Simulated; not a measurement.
Start of a relaxation, H put above a Ca atom that lies 0.8 Å under the outermost one (CaF2, Fm-3m (No. 225), (1 1 1) face):

```yaml
crystal:
  lattice:
    - [3.83306, 0.00000, 0.00000]
    - [-1.91653, 3.31953, 0.00000]
    - [0.00000, 0.00000, 26.82420]
  atoms:
    - { symbol: F, position: [0.00000, 0.00000, 0.31688] }
    - { symbol: Ca, position: [0.66667, 0.33333, 0.34605] }
    - { symbol: F, position: [0.33333, 0.66667, 0.37521] }
    - { symbol: F, position: [0.66667, 0.33333, 0.43355] }
    - { symbol: Ca, position: [0.33333, 0.66667, 0.46262] }
    - { symbol: F, position: [0.00000, 0.00000, 0.49201] }
    - { symbol: F, position: [0.33333, 0.66667, 0.54982] }
    - { symbol: Ca, position: [0.00000, 0.00000, 0.57908] }
    - { symbol: F, position: [0.66667, 0.33333, 0.60897] }
    - { symbol: H, position: [0.00000, 0.00000, 0.65669] }
```

All numbers below come from an electronic-structure code, DFT PBEsol, scalar-relativistic, plane waves, PAW. Settings: cutoff 420 eV, Γ-centred mesh 9×9×1 on the computed 10-atom cell, Gaussian smearing of 0.05 eV; collinear spin from starting moments 0 0 0 0 0 0 0 0 0 1 μB. A dipole correction removes the field between periodic images along c.

Atoms 1, 2, 3, 4 (counted from 1) are held. The cell is fixed. Force threshold 0.03 eV/Å.

**Question.** Where does it end?

**Answer.** The energy falls by 0.215 eV in 7 steps, to:

```xyz
10
Lattice="3.8331 0.0000 0.0000 -1.9165 3.3195 0.0000 0.0000 0.0000 26.8242" Properties=species:S:1:pos:R:3 pbc="T T T"
F     0.0000    0.0000    8.5000
Ca    1.9165    1.1065    9.2824
F     0.0000    2.2130   10.0648
F     1.9165    1.1065   11.6297
Ca    0.0000    2.2130   12.4098
F     0.0000    0.0000   13.1986
F     0.0000    2.2130   14.7412
Ca    0.0000    0.0000   15.5282
F     1.9165    1.1065   16.3274
H     0.0000    0.0000   18.4457
```

The end is the local minimum or symmetric point that this start leads to. The slab is only 7.8 Å thick, so the energy isn't converged with thickness.

Cost: 1 run of about 8.2 core-minutes, on Arm Neoverse V2 (shared hosts).